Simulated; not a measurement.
# BaFeO3 (Pm-3m): single point with PBE

Aim: the single point of BaFeO3 with PBE.

Everything below comes from runs of the program. Logs are shortened: lines on timing, memory, paths and dates and some standing lists are left out, and cuts for length are marked.

### Step 1. The structure

The structure is cubic, space group Pm-3m (No. 221). The conventional cell has a = 4.020 Å, b = 4.020 Å, c = 4.020 Å, α = 90.00°, β = 90.00°, γ = 90.00°. Around Ba (site symmetry m-3m) lie 12 O at 2.84 Å. Fe (site symmetry m-3m) is surrounded by 6 O at 2.01 Å. O (site symmetry 4/mmm) is surrounded by 2 Fe at 2.01 Å.

### Step 2. Single point, PBE, collinear spin, ferromagnetic start

Contents of input.yaml:

```yaml
crystal:
  lattice:
    - [4.01999983, 0.0, 0.0]
    - [0.0, 4.01999983, 0.0]
    - [0.0, 0.0, 4.01999983]
  atoms:
    - { symbol: Ba, position: [0.0, 0.0, 0.0] }
    - { symbol: Fe, position: [0.5, 0.5, 0.5], spin: 4.5 }
    - { symbol: O, position: [0.5, 0.5, 0.0] }
    - { symbol: O, position: [0.0, 0.5, 0.5] }
    - { symbol: O, position: [0.5, 0.0, 0.5] }
hamiltonian:
  xc: pbe
  pseudopotentials: { kind: paw }
magnetization:
  spin_polarized: true
kpoints:
  mp_grid: { grid: [7, 7, 7] }
scf:
  occupations: { method: fermi_dirac, width: 0.05 }
output:
  forces: true
  stress: true
  eigenvalues: true
  write_density: true
  write_potential: true
  elf: true
  volumetric_format: npy
```

Potentials or basis: built-in PAW.

Started as:

```
dft run input.yaml --threads 2 --pin off --max-ram 5120MiB --backend cpu --events-out ev --progress --plain --runs-dir out
```

The log of the run:

```text
Warning: where an SCF of this run starts from atoms to list the orders of its open shells, Fe (site 1, from 0) starts with 4.00 μB on its 3d shell, in the place of the 4.50 μB that the deck gives it: its open shells can hold no more by Hund's first rule. To start from spheres of the given moment, type scf.initial_density.shell_occupations: []
Warning: RAYON_NUM_THREADS=2 ignored (pool sized by the plan → 2); use --threads N
Engine: dft, x86_64-unknown-linux-gnu
Pseudopotentials: kind: paw
Pseudopotential: Ba, paw, valence charge 10, recommended cutoff 420 eV (normal), Ba.paw
Pseudopotential: Fe, paw, valence charge 16, recommended cutoff 420 eV (normal), Fe.paw
Pseudopotential: O, paw, valence charge 6, recommended cutoff 420 eV (normal), O.paw
Functional definition: PBE
  parameter kappa = 0.804
  parameter beta = 0.06672455060314922
  exchange = pbe_x(kappa = kappa, mu = beta*pi^2/3)
  correlation = pbe_c(beta = beta)
Crystal: 5 atoms, lattice volume = 64.965 Å³
Basis set: ecut = 420 eV, 1309 PW (Γ), exchange–correlation on 54×54×54 points (8 copies of the dense FFT grid, shifted against one another)
Bands: 30, of which v1, the nominal top of the filled ones, is band 22 counted from 1 (21 counted from 0)
Symmetry: 48 space group operations
Space group: Pm-3m (ITA 221), of the structure as read, at distance tolerance 4.0e-5 Å
Magnetic group: BNS 221.92 (UNI 1594), of the structure as read, at distance tolerance 4.0e-5 Å
k-points: 20 of 343
Non-local potential: Ba, projectors of the file, l = 0: 3, l = 1: 2, l = 2: 2, l = 3: 2
Non-local potential: Fe, projectors of the file, l = 0: 3, l = 1: 2, l = 2: 3, l = 3: 1
Non-local potential: O, projectors of the file, l = 0: 2, l = 1: 2, l = 2: 1
PAW form: soft (Blöchl's): semilocal exchange-correlation on the pseudo side does not see the compensation charge
PAW one-centre angular grid: Ba, 194 points (default); XC on 64 Gauss nodes
PAW one-centre angular grid: Fe, 590 points (default); XC on 64 Gauss nodes
PAW one-centre angular grid: O, 110 points (default); XC on 64 Gauss nodes
Initial density: superposition of atomic densities (chi_scale 0.1, normalization cell, long waves kept (reshape's long-wave potential 0.00 eV rms))
Starting moments: Σ|m| = 4.5 μB on 1 of 5 sites
Initial wavefunctions: pseudopotential atomic-orbital guess
Functional: x = pbe(κ = 0.804, μ = 0.2195149727645171), c = pbe(β = 0.06672455060314922)
SCF iter   1: F=—  HF=-12135.355647 eV  |F-HF|=—  |Δ(HF+E_count)|=         —  Δρ=3.73e-2 (↑3.65e-2 ↓3.73e-2)  dr2=3.02e0  dr2_m=1.49e-1  M=3.851 μB ∫|m|=3.924 μB  β_m=0.30  ethr=3.10e-3  ⟨swp⟩=10.1  Hψ=6654  notcnv=0
Mixer restart at iter 1: flushing history
preconditioner: auto → Resta (q_TF=auto, 2.557 Å⁻¹)  ε∞=6.5  [insulator: Δε(μ)=0.272 eV  Ē_g=11.506 eV  σ=0.050 eV  W_gap=0.88  n_scr=18 (ndim 8)  ℏωp=26.9 eV  f_vac=0.000  D(μ)=0.38/eV (n_scr^D=0)  ε∞_Penn≈6.5]
spin=Collinear: Resta preconditioning applied to the charge; magnetization (m = ρ↑ − ρ↓) channel mixes plain (no charge-response kernel on spin).
SCF iter   2: F=—  HF=-12134.806525 eV  |F-HF|=—  |Δ(HF+E_count)|=   5.49e-1  Δρ=2.48e-2 (↑2.48e-2 ↓2.12e-2)  dr2=1.36e0  dr2_m=8.17e-2  M=3.867 μB ∫|m|=3.945 μB  β_m=0.55  ethr=3.10e-3  ⟨swp⟩=3.5  Hψ=2195  notcnv=0  defer=65
SCF iter   3: F=—  HF=-12134.401477 eV  |F-HF|=—  |Δ(HF+E_count)|=   4.05e-1  Δρ=1.48e-2 (↑8.78e-3 ↓1.48e-2)  dr2=2.48e-1  dr2_m=2.84e-2  M=3.867 μB ∫|m|=3.938 μB  β_m=0.54  ethr=3.09e-3  ⟨swp⟩=4.2  Hψ=2166  notcnv=0  defer=65
SCF iter   4: F=—  HF=-12134.409997 eV  |F-HF|=—  |Δ(HF+E_count)|=         —  Δρ=6.29e-3 (↑6.29e-3 ↓5.19e-3)  dr2=2.28e-2  dr2_m=1.57e-2  M=3.873 μB ∫|m|=3.939 μB  β_m=0.54  ethr=5.63e-4  ⟨swp⟩=3.5  Hψ=2863  notcnv=0  defer=52
Mixer restart at iter 4: flushing history
[... 10 lines left out ...]
SCF converged after 12 iterations
Magnetization: 3.8643 μB (23.9322 up, 20.0678 down)
Absolute magnetization: 3.9301 μB (∫|ρ↑−ρ↓|, with the PAW one-centre terms)
Spin contamination: 0.0745 ħ² per cell (⟨S²⟩ above its minimum at these occupations)
Per-site moments (μB) at R_I (Å): [(0.012914721191743769, 1.1725597703167294), (3.00790281097819, 0.8291249649375), (0.17788145347306786, 0.8291249649375), (0.17788145347306838, 0.8291249649375), (0.17788145347306816, 0.8291249649375)]
Free energy (F): -12134.421624 eV
Harris-Foulkes:  -12134.421624 eV  (|F-HF|=1.96e-8)
Internal energy: -12134.417814 eV  (E = F + TS)
E sigma→0 (E₀):  -12134.419719 eV
Entropy (-TS):   -0.003810 eV (-0.762 meV/atom)
Fermi energy:    10.154278 eV
--- Per-component energies (eV) ---
  E_band       = -328.247182
  E_kinetic    = 1030.041901
  E_local      = -4222.146228  (includes V_loc(G=0)·N_el)
  E_nonlocal   = 420.279051
  E_hartree    = 1722.593787
  E_xc         = -505.920574
  E_vxc        = -567.977641  (∫ρ·V_xc dr)
  E_paw        = -7061.900294  (= ΣΔE_a)
  E_vpaw       = -433.630301  (= ΣTr[D̂ρ^β])
  E_aug_tail   = 0.007707  (compensation charges beyond the density's cutoff)
  E_ewald      = -3517.373164
  E_smearing   = -0.003810  (= −TS)
  E_closure    = 0.000000  (closes the sum)
  Σ components = -12134.421624   (vs F -12134.421624, Δ=0.00e0)
--- Forces (eV/Å), atoms counted from 1 ---
  atom   1  Ba    -0.00000000     0.00000000     0.00000000
  atom   2  Fe     0.00000000    -0.00000000     0.00000000
  atom   3  O     -0.00000000     0.00000000    -0.00000000
  atom   4  O      0.00000000     0.00000000     0.00000000
  atom   5  O     -0.00000000    -0.00000000    -0.00000000
  max |Σ_I F_I| component: 5.80e-29 eV/Å
--- Stress (GPa, compression-positive) ---
       -5.937370       0.000000       0.000000
       -0.000000      -5.937370       0.000000
        0.000000       0.000000      -5.937370
  P = ⅓ Tr σ = -5.9374 GPa (-59.374 kbar)
--- Band table (eV; the first three rows and the last of 40) ---
  k-point 0 ↑: bands = ["-80.0917", "-46.0581", "-46.0581", "-46.0581", "-14.8193", "-7.5531", "-6.5704", "-6.5704", "-0.0193", "-0.0193", "-0.0193", "6.5339", "6.5339", "6.5339", "6.5466", "6.5466", "6.5466", "7.6517", "7.6517", "8.4636", "8.4636", "8.4636", "9.3636", "9.3636", "9.3636", "15.0482", "15.0482", "16.2648", "17.9994", "17.9994"]
  k-point 1 ↑: bands = ["-80.0917", "-46.0582", "-46.0581", "-46.0581", "-14.7986", "-7.5550", "-6.6103", "-6.5650", "0.0159", "0.0159", "0.0555", "5.8520", "6.3822", "6.3822", "6.5495", "6.5499", "6.5499", "7.6519", "7.9904", "8.3221", "8.5221", "8.5221", "9.3308", "9.3308", "9.4057", "15.3751", "15.4166", "16.7336", "18.0417", "18.2685"]
  k-point 2 ↑: bands = ["-80.0917", "-46.0586", "-46.0580", "-46.0580", "-14.7511", "-7.5861", "-6.6660", "-6.5527", "0.0979", "0.0979", "0.2197", "4.9536", "6.1938", "6.1938", "6.4024", "6.4024", "6.5560", "7.6526", "7.9106", "8.0334", "8.6313", "8.6313", "9.2938", "9.2938", "9.7486", "16.1327", "16.3380", "17.9605", "18.1456", "18.8811"]
  k-point 19 ↓: bands = ["-76.2980", "-42.3590", "-42.3590", "-42.3590", "-14.5596", "-6.5216", "-6.4271", "-6.4271", "-0.5621", "-0.5621", "-0.4634", "4.2773", "5.8565", "5.8565", "7.3034", "7.4595", "7.4595", "9.7762", "9.7762", "9.8571", "11.5649", "11.5811", "11.5811", "13.8372", "13.8372", "16.8408", "16.8780", "16.8780", "19.7786", "19.7786"]
```

v_z.tsv:

```text
# z_ang	v_es[eV]	v_tot_up[eV]	v_tot_dn[eV]
# format = dft-planar-average/11
# xc	pbe
# density_cutoff_ev	1680
# datasets	Ba=:simpson_from_first_knot:soft	Fe=:simpson_from_first_knot:soft	O=:simpson_from_first_knot:soft
# lattice	4.019999830	0.000000000	0.000000000
# lattice	0.000000000	4.019999830	0.000000000
# lattice	0.000000000	0.000000000	4.019999830
# sites	5
# site	56	0.000000000	0.000000000	0.000000000
# site	26	2.009999915	2.009999915	2.009999915
# site	8	2.009999915	2.009999915	0.000000000
# site	8	0.000000000	2.009999915	2.009999915
# site	8	2.009999915	0.000000000	2.009999915
0.000000	6.613942e-1	-1.202173e1	-1.186503e1
0.148889	1.101535e0	-1.140590e1	-1.125237e1
0.297778	2.378974e0	-9.621945e0	-9.520760e0
0.446667	4.228099e0	-7.012233e0	-6.948833e0
0.595556	6.461397e0	-3.889887e0	-3.899224e0
0.744444	8.425844e0	-1.138461e0	-1.199991e0
[... 19 lines left out ...]
3.722222	2.378974e0	-9.621945e0	-9.520760e0
3.871111	1.101535e0	-1.140590e1	-1.125237e1
```

It took 9.3 s on 2 threads of Intel Xeon at 2.70GHz, shared host; peak memory 0.43 GiB.

Results:

| Property | Result |
| --- | --- |
| Free energy | -12134.4216 eV |
| Pressure | -5.9 GPa |
| Band gap on the k mesh | none (metal or under the smearing width) |
| Net moment | 3.86 μB per cell |
| Absolute moment | 3.93 μB per cell |
| Site moments | Ba +0.01; Fe +3.01; O +0.18 μB |

Caveat: the pressure holds a Pulay correction of +0.6 GPa for the finite cutoff; a cell with one magnetic atom can't hold antiferromagnetic order, which such compounds often take; semilocal functionals often make such compounds metallic where correlation or magnetic order opens a gap, which also shifts bond lengths. With open d or f shells a metallic result of PBE can be an artefact of self-interaction; +U or a hybrid may open a gap.
